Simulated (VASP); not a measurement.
# BeSe: MP2 energy, by NBANDSHIGH

BeSe, F-43m (no. 216), 2 atoms in the cell. HF, MP2; PAW potentials Se_GW, Be_GW (PBE set).

| NBANDSHIGH | MP2 correlation energy (eV) | Exchange part of the second-order energy (eV) | Total energy in Hartree-Fock (eV) | Total energy in MP2 (eV) | Time (s) |
|---|---|---|---|---|---|
| 8 | -0.729 | 0.552 | 0.528 | -0.201 | 7.3 |
| 16 | -2.576 | 1.612 | 0.528 | -2.049 | 7.4 |
| 28 | -3.580 | 2.274 | 0.528 | -3.052 | 7.6 |
| 44 | -4.108 | 2.612 | 0.528 | -3.580 | 7.7 |
| 64 | -4.405 | 2.780 | 0.528 | -3.877 | 8.3 |
| 100 | -4.597 | 2.885 | 0.528 | -4.069 | 7.8 |

Limits: The primitive cell is sampled at Gamma alone, so every total energy is off by electronvolts; only differences at like settings carry meaning.

## Input of the first row

INCAR.step1:
```
ISMEAR = 0
SIGMA = 0.001
EDIFF = 1E-6
PREC = Accurate
LASPH = True
LREAL = False
LCHARG = False
ISYM = -1
ENCUT = 250
GGA = PE
LWAVE = True
ALGO = Normal
```

INCAR.step2:
```
ISMEAR = 0
SIGMA = 0.001
EDIFF = 1E-7
PREC = Accurate
LASPH = True
LREAL = False
LCHARG = False
ISYM = -1
ENCUT = 250
GGA = PE
LHFCALC = True
AEXX = 1.0
ALDAC = 0.0
AGGAC = 0.0
HFRCUT = -1
PRECFOCK = Fast
ALGO = All
LWAVE = True
```

INCAR.step3, as INCAR.step2 but for:
```
- EDIFF = 1E-7
- ALGO = All
+ EDIFF = 1E-8
+ ALGO = Exact
+ NELM = 1
+ NBANDS = 283
```

INCAR.step4, as INCAR.step3 but for:
```
- EDIFF = 1E-8
- ALGO = Exact
- NELM = 1
- NBANDS = 283
+ ALGO = MP2NO
+ LAPPROX = True
+ NBANDS = 284
```

INCAR.step5, as INCAR.step4 but for:
```
- ALGO = MP2NO
- LAPPROX = True
- NBANDS = 284
+ ALGO = Subrot
+ NELM = 1
+ NBANDS = 8
+ NBANDSHIGH = 8
```

INCAR.step6, as INCAR.step5 but for:
```
- HFRCUT = -1
- LWAVE = True
- ALGO = Subrot
- NELM = 1
+ LWAVE = False
+ ALGO = MP2
+ LMAXFOCKAE = 4
```

KPOINTS:
```
k-points
0
Gamma
  1 1 1
```

POSCAR:
```
BeSe
1.0
    0.0000000000      2.5350000000      2.5350000000
    2.5350000000      0.0000000000      2.5350000000
    2.5350000000      2.5350000000      0.0000000000
Se Be
1 1
Direct
    0.7500000000      0.7500000000      0.7500000000
    0.0000000000      0.0000000000      0.0000000000
```

Commands (each step's output is kept before the next begins):
```
cat potpaw_PBE.64/Se_GW/POTCAR potpaw_PBE.64/Be_GW/POTCAR > POTCAR
cp INCAR.step1 INCAR
mpirun -np 4 vasp_std > vasp.out
cp INCAR.step2 INCAR
mpirun -np 4 vasp_std > vasp.out
cp INCAR.step3 INCAR
mpirun -np 4 vasp_std > vasp.out
cp INCAR.step4 INCAR
mpirun -np 4 vasp_std > vasp.out
cp WAVECAR.FNO WAVECAR
cp INCAR.step5 INCAR
mpirun -np 4 vasp_std > vasp.out
cp INCAR.step6 INCAR
mpirun -np 4 vasp_std > vasp.out
```

Changes of the last row against the first:
```
(steps 5 and 6)
- NBANDS = 8
- NBANDSHIGH = 8
+ NBANDS = 100
+ NBANDSHIGH = 100
```

VASP 6.6.1 took 7.3 s on 4 cores (Intel Xeon 6975P-C (Granite Rapids)), a shared host.
